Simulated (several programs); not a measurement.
## BaAlGeH (P3m1) from semi-empirical methods to plane-wave DFT

BaAlGeH (P3m1) from a database structure, relaxed with r2SCAN in the unnamed code, was computed with several methods. The symmetry is P3m1 (No. 156, trigonal); conventional cell a = 4.346 Å, c = 5.260 Å, 21.52 Å³ an atom. Ba has 3 H at 2.61 Å and 6 Ge at 3.46–3.82 Å; Al has 1 H at 1.72 Å and 3 Ge at 2.55 Å; Ge has 3 Al at 2.55 Å and 6 Ba at 3.46–3.82 Å; H has 1 Al at 1.72 Å and 3 Ba at 2.61 Å. Spin-unpolarised throughout; all numbers are computed.

```
Ba Al Ge H
1.0
     4.34649    0.00000    0.00000
    -2.17324    3.76417    0.00000
     0.00000    0.00000    5.26033
Ba Al Ge H
1 1 1 1
Direct
  0.33333 0.66667 0.10176
  0.00000 0.00000 0.64148
  0.66667 0.33333 0.55428
  0.00000 0.00000 0.96848
```

Gaps and times are for a single point on this cell; volume and bulk modulus come from each method's own relaxation or energy curve at fixed shape, which is too stiff where a cell has free coordinates or axes. Times are rough, from shared hosts (Arm Neoverse V1; Arm Neoverse V2), and each method has its own mesh and cell size. A double dagger marks a value from a curve with shape and coordinates held. PM6 (MOPAC), PM7 (MOPAC) treat a cluster of cells at its zone centre, which samples few k points: where these miss a band edge, the gap comes out too large for that reason alone. Gaps from k meshes are read at a limited set of points (mesh, symmetry points, PBE's band edges), so each method's own least gap may be somewhat smaller. xTB and the PM methods were fitted mostly to molecules, and can miss a solid's gap by electronvolts. Minimal bases can be far off for gaps. Times of the plane-wave ladder aren't listed, since it ran on unlike processors and cards. GLLB-SC's gap includes the derivative discontinuity. G0W0 is at finite bands, cutoff and mesh. d marks a direct gap, i an indirect one (no mark: not told apart), a dash a value that wasn't computed or didn't pass its checks.

| method | kind | gap (eV) | own volume (Å³/atom) | bulk modulus (GPa) | atoms computed | processor time |
| --- | --- | --- | --- | --- | --- | --- |
| PBEsol | semilocal | – | 20.64 | – | 4 | – |
| light PBE (260 eV and a coarse mesh) | light plane-wave | 0.75 i | – | – | 4 | 1.9 s |
| PBE/SZV (CP2K) | small basis | 1.33 i | – | – | 4 | – |
| PM7 (MOPAC) | semi-empirical | 3.38 | – | – | cluster | – |
| PBE/DZVP (CP2K) | small basis | 0.63 i | 21.99‡ | 50‡ | 4 | – |
| PBE | semilocal | 0.75 i | 21.67 | 50‡ | 4 | – |
| LDA | semilocal | 0.68 i | 20.04 | – | 4 | – |
| PM6 (MOPAC) | semi-empirical | 3.17 | – | – | cluster | – |
| r2SCAN | semilocal | 1.02 i | 21.52 | 55‡ | 4 | – |
| GLLB-SC (GPAW) | model potential | 1.52 | – | – | 4 | – |
| PBE+SOC | semilocal | 0.70 i | – | – | 4 | – |
| PBE/single zeta (GPAW) | small basis | 0.74 i | – | – | 4 | – |
| PBE0 | hybrid | 1.79 i | – | – | 4 | – |
| HSE06 | hybrid | 1.21 i | – | – | 4 | – |
| DDH-PBE0 | hybrid | 1.02 i | – | – | 4 | – |
| G0W0@PBE (120 eV screening cutoff) | many-body | 1.14 | – | – | 4 | – |
| G0W0@r2SCAN (140 eV screening cutoff) | many-body | 1.27 | – | – | 4 | – |

Against HSE06 (1.21 eV) and with closed or daggered gaps left aside, the nearest gap at the points sampled is that of G0W0@r2SCAN (140 eV screening cutoff) (+0.06 eV) and the farthest that of PM7 (MOPAC) (+2.17 eV). HSE06 is only a yardstick of convenience, and nearness to it can be luck.

Volumes against r2SCAN's: PBEsol -4.1 %, PBE +0.7 %, LDA -6.9 %.

Runs without a result: GFN1-xTB (tblite) (single point), GFN2-xTB (tblite) (single point).

Only the rows marked +SOC include spin-orbit coupling.
